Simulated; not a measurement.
# ZrCu (Pm-3m): settings compared

The runs below take ZrCu through band structure, elastic constants, with LDA, BLYP.

Program: an electronic-structure code. These are calculated values, not measurements. Logs are shortened: lines on timing, memory, paths and dates and some standing lists are left out, and cuts for length are marked.

## (1) Starting point

Symmetry: Pm-3m, No. 221, cubic system. The conventional cell has a = 3.253 Å, b = 3.253 Å, c = 3.253 Å, α = 90.00°, β = 90.00°, γ = 90.00°. Around Zr (site symmetry m-3m) lie 8 Cu at 2.82 Å. Around Cu (site symmetry m-3m) lie 8 Zr at 2.82 Å.

The cell comes from a database or a generator and needn't be the stable form of this composition.

## (2) Band structure, LDA

Contents of input.yaml:

```yaml
crystal:
  lattice:
    - [3.25266425, 0.0, 0.0]
    - [0.0, 3.25266425, 0.0]
    - [0.0, 0.0, 3.25266425]
  atoms:
    - { symbol: Zr, position: [0.5, 0.5, 0.5] }
    - { symbol: Cu, position: [0.0, 0.0, 0.0] }
kpoints:
  mp_grid: { grid: [8, 8, 8] }
  band_path:
    path:
      - [0.0, 0.0, 0.0]
      - [0.0, 0.5, 0.0]
      - [0.5, 0.5, 0.0]
      - [0.0, 0.0, 0.0]
      - [0.5, 0.5, 0.5]
      - [0.0, 0.5, 0.0]
    npoints: 10
scf:
  occupations: { method: gaussian, width: 0.05 }
hamiltonian:
  xc: lda
  pseudopotentials: { kind: all_electron, lapw: { basis_error: 0.001 } }
output:
  forces: true
  stress: true
  eigenvalues: true
```

Potentials or basis: all-electron LAPW, scalar-relativistic.

Launch:

```sh
> dft run input.yaml --threads 1 --pin off --max-ram 3072MiB --backend cpu --events-out ev --progress --plain --runs-dir out
```

The program printed:

```text
Warning: RAYON_NUM_THREADS=1 ignored (pool sized by the plan → 1); use --threads N
LAPW: plane waves up to 7.699 Å⁻¹, error target 1.0e-3 eV per atom; small_component_spin mean_spin; Cu in spheres of 1.431 Å, 19 of its electrons in bands, Dirac shells []; Zr in spheres of 1.386 Å, 28 of its electrons in bands, Dirac shells [] (how accurate: hamiltonian.pseudopotentials.lapw.basis_error, Limitations)
Engine: dft, x86_64-unknown-linux-gnu
Pseudopotentials: kind: all_electron
Pseudopotential: Zr, LAPW, valence charge 28, lapw/all_electron/scalar/gaussian/Zr, Koelling and Harmon's equation, gaussian nucleus
Pseudopotential: Cu, LAPW, valence charge 19, lapw/all_electron/scalar/gaussian/Cu, Koelling and Harmon's equation, gaussian nucleus
Functional definition: SPW92
  exchange = slater_x
  correlation = pw_c
Crystal: 2 atoms, lattice volume = 34.413 Å³
Basis set: ecut = 225.8243154647181 eV, 251 PW (Γ), exchange–correlation at level 2
Bands: 29, of which v1, the nominal top of the filled ones, is band 24 counted from 1 (23 counted from 0)
Symmetry: 48 space group operations
Space group: Pm-3m (ITA 221), of the structure as read, at distance tolerance 3.3e-5 Å
k-points: 35 of 512
Non-local potential: Zr, projectors of the file, none
Non-local potential: Cu, projectors of the file, none
Initial density: superposition of atomic densities (chi_scale 0.1, normalization cell, long waves kept (reshape's long-wave potential 0.00 eV rms))
Initial wavefunctions: plane waves of lowest kinetic energy (no species holds an atomic orbital)
Functional: x = slater, c = lda
iter 1 solved again at ethr=6.10e-3 eV; its pass at ethr=1.00e-1 eV (dr2=2.87e0 eV) is discarded
SCF iter   1: F=—  HF=-142788.747291 eV  |F-HF|=—  |Δ(HF+E_count)|=         —  Δρ=7.18e-2  dr2=2.87e0  ethr=6.10e-3  ⟨swp⟩=2.0  Hψ=6314  notcnv=0
preconditioner: auto → Kerker (q_TF=auto, 2.874 Å⁻¹)  [metal: Δε(μ)=0.047 eV  Ē_g=12.833 eV  σ=0.050 eV  W_gap=0.48  n_scr=18 (ndim 8)  ℏωp=29.0 eV  f_vac=0.000  D(μ)=2.85/eV (n_scr^D=32)]
SCF iter   2: F=—  HF=-142805.834762 eV  |F-HF|=—  |Δ(HF+E_count)|=    1.71e1  Δρ=8.04e-2  dr2=4.24e0  ethr=6.10e-3  ⟨swp⟩=3.0  Hψ=3262  notcnv=0
SCF iter   3: F=—  HF=-142791.477508 eV  |F-HF|=—  |Δ(HF+E_count)|=    1.44e1  Δρ=5.51e-2  dr2=2.02e0  ethr=6.10e-3  ⟨swp⟩=2.0  Hψ=2905  notcnv=0
iter 4 solved again at ethr=2.03e-4 eV; its pass at ethr=4.31e-3 eV (dr2=9.53e-2 eV) is discarded
SCF iter   4: F=—  HF=-142786.012952 eV  |F-HF|=—  |Δ(HF+E_count)|=    5.46e0  Δρ=1.18e-2  dr2=9.52e-2  ethr=2.03e-4  ⟨swp⟩=2.0  Hψ=5017  notcnv=0
SCF iter   5: F=—  HF=-142786.054658 eV  |F-HF|=—  |Δ(HF+E_count)|=         —  Δρ=8.45e-3  dr2=4.87e-2  ethr=2.03e-4  ⟨swp⟩=2.0  Hψ=2988  notcnv=0
the basis was enlarged: its passes take 90.9 KiB over the memory plan, 1 of 1 planned eigensolver slots
SCF iter   6: F=—  HF=-142785.986753 eV  |F-HF|=—  |Δ(HF+E_count)|=   6.79e-2  Δρ=2.33e-3  dr2=3.04e-3  ethr=1.04e-4  ⟨swp⟩=2.0  Hψ=2808  notcnv=0
SCF iter   7: F=—  HF=-142785.987772 eV  |F-HF|=—  |Δ(HF+E_count)|=   1.02e-3  Δρ=1.93e-3  dr2=2.60e-3  ethr=6.46e-6  ⟨swp⟩=2.1  Hψ=3002  notcnv=0
SCF iter   8: F=—  HF=-142785.985660 eV  |F-HF|=—  |Δ(HF+E_count)|=   2.11e-3  Δρ=8.24e-4  dr2=4.65e-4  ethr=5.54e-6  ⟨swp⟩=2.0  Hψ=3000  notcnv=0
SCF iter   9: F=—  HF=-142785.985235 eV  |F-HF|=—  |Δ(HF+E_count)|=   4.25e-4  Δρ=1.53e-4  dr2=1.76e-5  ethr=9.90e-7  ⟨swp⟩=2.0  Hψ=3000  notcnv=0
SCF iter  10: F=—  HF=-142785.985229 eV  |F-HF|=—  |Δ(HF+E_count)|=   5.85e-6  Δρ=3.90e-5  dr2=7.69e-7  ethr=3.74e-8  ⟨swp⟩=2.0  Hψ=3000  notcnv=0
SCF iter  11: F=—  HF=-142785.985227 eV  |F-HF|=—  |Δ(HF+E_count)|=   1.26e-6  Δρ=1.62e-5  dr2=1.41e-7  ethr=1.64e-9  ⟨swp⟩=2.0  Hψ=3000  notcnv=0
SCF iter  12: F=-142785.985227 eV  HF=-142785.985227 eV  |F-HF|=2.59e-9  |Δ(HF+E_count)|=   1.20e-8  Δρ=4.60e-6  dr2=8.64e-9  ethr=3.00e-10  ⟨swp⟩=2.0  Hψ=3000  notcnv=0
SCF 1 converged in 12 iterations: F = -142785.985227 eV  dr2 = 8.64e-9
NSCF: frozen V_eff on 51 k-points
SCF converged after 12 iterations
Free energy (F): -142785.985227 eV
Harris-Foulkes:  -142785.985227 eV  (|F-HF|=2.59e-9)
Internal energy: -142785.979042 eV  (E = F + TS)
E sigma→0 (E₀):  -142785.982135 eV
Entropy (-TS):   -0.006186 eV (-3.093 meV/atom)
Fermi energy:    16.099597 eV
--- Per-component energies (eV) ---
  E_band       = -3743.695838
  E_kinetic    = 146724.077538
  E_xc         = -4772.360870
  E_electrostatic = -284737.695710  (all electrons and nuclei)
  E_smearing   = -0.006186  (= −TS)
  E_closure    = 0.000000  (closes the sum)
  E_atoms      = -142772.958540  (free atoms, spherical and without spin; not in F)
  Σ components = -142785.985227   (vs F -142785.985227, Δ=0.00e0)
  Basis errors (estimates in eV, not in F): energy 2.4e-4 per atom: plane waves 2.1e-4 (1.1e-4 summed), levels above the bands 0.0e0, relativity 4.8e-9, radial functions 2.9e-5, core shells 9.2e-7; eigenvalues (radial functions only) 1.4e-6; not estimated: angular momenta, meshes, grids; target (lapw.basis_error) 1.0e-3; muffin-tin radii Cu 1.431 Å, Zr 1.386 Å
--- Forces (eV/Å), atoms counted from 1 ---
  atom   1  Zr     0.00000000    -0.00000000     0.00000000
  atom   2  Cu    -0.00000000     0.00000000    -0.00000000
  max |Σ_I F_I| component: 1.44e-30 eV/Å
--- Stress (GPa, compression-positive) ---
       -7.011152       0.000000      -0.000000
        0.000000      -7.011152       0.000000
       -0.000000       0.000000      -7.011152
  P = ⅓ Tr σ = -7.0112 GPa (-70.112 kbar)
--- Band table (eV; the first three rows and the last of 35) ---
  k-point 0: bands = ["-294.9642", "-294.9642", "-294.9642", "-152.7797", "-152.7797", "-152.7797", "-152.7712", "-152.7712", "-96.0083", "-53.8181", "-53.8181", "-53.8181", "-32.5420", "-10.4043", "-10.4043", "-10.4043", "8.8573", "11.9522", "11.9522", "13.0275", "13.0275", "13.0275", "16.0294", "16.0294", "20.0962", "20.0962", "20.0962", "22.9570", "22.9570"]
  k-point 1: bands = ["-294.9642", "-294.9642", "-294.9642", "-152.7797", "-152.7797", "-152.7797", "-152.7712", "-152.7712", "-96.0083", "-53.8184", "-53.8180", "-53.8180", "-32.5359", "-10.4788", "-10.3984", "-10.3984", "9.1464", "12.0359", "12.0658", "13.0184", "13.0184", "13.0471", "15.9678", "16.0819", "19.3349", "19.3349", "20.0772", "22.0847", "23.9447"]
  k-point 2: bands = ["-294.9642", "-294.9642", "-294.9642", "-152.7797", "-152.7797", "-152.7797", "-152.7712", "-152.7712", "-96.0083", "-53.8194", "-53.8180", "-53.8180", "-32.5211", "-10.6545", "-10.3839", "-10.3839", "9.9535", "12.2559", "12.3212", "12.9998", "12.9998", "13.0948", "15.7998", "15.9051", "18.2130", "18.2130", "20.0303", "21.0291", "25.7630"]
  k-point 34: bands = ["-294.9642", "-294.9642", "-294.9642", "-152.7797", "-152.7797", "-152.7797", "-152.7712", "-152.7712", "-96.0080", "-53.8202", "-53.8202", "-53.8202", "-32.4213", "-10.7613", "-10.7613", "-10.7613", "12.7203", "12.7203", "12.7203", "13.4854", "13.4854", "13.6957", "13.6957", "13.6957", "18.5599", "21.4951", "21.4951", "23.2737", "23.2737"]
```

Run time: 25 s. Hardware: 1 thread of Intel Xeon at 2.70GHz, shared host; peak memory 0.33 GiB.

What came out:

```yaml
Free_energy: -142785.9852 eV
Pressure: -7.0 GPa
Band_gap_along_the_path: none (metal or under the smearing width)
```

Levels at the corners of the path, in eV from the Fermi level:
| point | band 20 | band 21 | band 22 | band 23 | band 24 | band 25 | band 26 | band 27 | band 28 | band 29 |
| --- | --- | --- | --- | --- | --- | --- | --- | --- | --- | --- |
| Γ | -3.07 | -3.07 | -3.07 | -0.07 | -0.07 | 4.00 | 4.00 | 4.00 | 6.86 | 6.86 |
| X | -3.12 | -3.12 | -2.94 | -1.98 | -0.60 | 1.04 | 1.04 | 3.86 | 5.70 | 10.31 |
| M | -3.50 | -2.63 | -2.11 | 0.50 | 0.66 | 0.66 | 2.81 | 2.81 | 5.25 | 8.69 |
| Γ | -3.07 | -3.07 | -3.07 | -0.07 | -0.07 | 4.00 | 4.00 | 4.00 | 6.86 | 6.86 |
| R | -2.61 | -2.61 | -2.40 | -2.40 | -2.40 | 2.46 | 5.40 | 5.40 | 7.17 | 7.17 |
| X | -3.12 | -3.12 | -2.94 | -1.98 | -0.60 | 1.04 | 1.04 | 3.86 | 5.70 | 10.31 |

## (3) Elastic constants, BLYP

Contents of input.yaml:

```yaml
crystal:
  lattice:
    - [3.25266425, 0.0, 0.0]
    - [0.0, 3.25266425, 0.0]
    - [0.0, 0.0, 3.25266425]
  atoms:
    - { symbol: Zr, position: [0.5, 0.5, 0.5] }
    - { symbol: Cu, position: [0.0, 0.0, 0.0] }
kpoints:
  mp_grid: { grid: [6, 6, 6] }
scf:
  occupations: { method: methfessel_paxton, width: 0.1 }
hamiltonian:
  xc: blyp
  pseudopotentials: { kind: all_electron, lapw: { basis_error: 0.001 } }
output:
  forces: true
  stress: true
elastic:
  mode: relaxed_ion
  stencil: two_point
```

Potentials or basis: all-electron LAPW, scalar-relativistic.

Launch:

```sh
> dft run input.yaml --threads 1 --pin off --max-ram 3072MiB --backend cpu --events-out ev --progress --plain --runs-dir out
```

It took 89 s on 1 thread of Intel Xeon at 2.70GHz, shared host; peak memory 0.4 GiB.

The run converged. Its results:

| Item | Value |
| --- | --- |
| Free energy | -142983.3494 eV |
| Pressure | 6.9 GPa |
| Band gap on the k mesh | none (metal or under the smearing width) |
| Elastic constants C11, C12, C44 | 168, 122, 20 GPa |
| Voigt bulk modulus | 137 GPa |

Levels at points of the mesh, in eV from the Fermi level:
```csv
k point,band 21,band 22,band 23,band 24,band 25,band 26,band 27,band 28,band 29,band 30
"(0.00, 0.00, 0.00)",-3.10,-3.10,-3.10,-0.11,-0.11,3.88,3.88,3.88,6.96,6.96
"(0.00, 0.00, -0.50)",-3.14,-3.14,-2.97,-2.01,-0.62,1.02,1.02,3.75,5.56,10.48
"(0.00, -0.50, -0.50)",-3.52,-2.69,-2.16,0.49,0.80,0.80,2.74,2.74,5.05,8.50
"(-0.50, -0.50, -0.50)",-2.68,-2.68,-2.34,-2.34,-2.34,2.42,5.20,5.20,7.37,7.37
```

Elastic tensor in Voigt notation (GPa, in the Cartesian axes of the cell as first typed):
```
168 122 122   0   0   0
122 168 122   0   0   0
122 122 168   0   0   0
  0   0   0  20   0   0
  0   0   0   0  20   0
  0   0   0   0   0  20
```

Caveat: the k mesh is thin for a metal, which can move the energy by tens of meV per atom; a metal's response needs a denser mesh; the cell is more than 3 GPa from zero pressure, which shifts response properties; elastic constants of metals need much finer meshes, so these are rough.
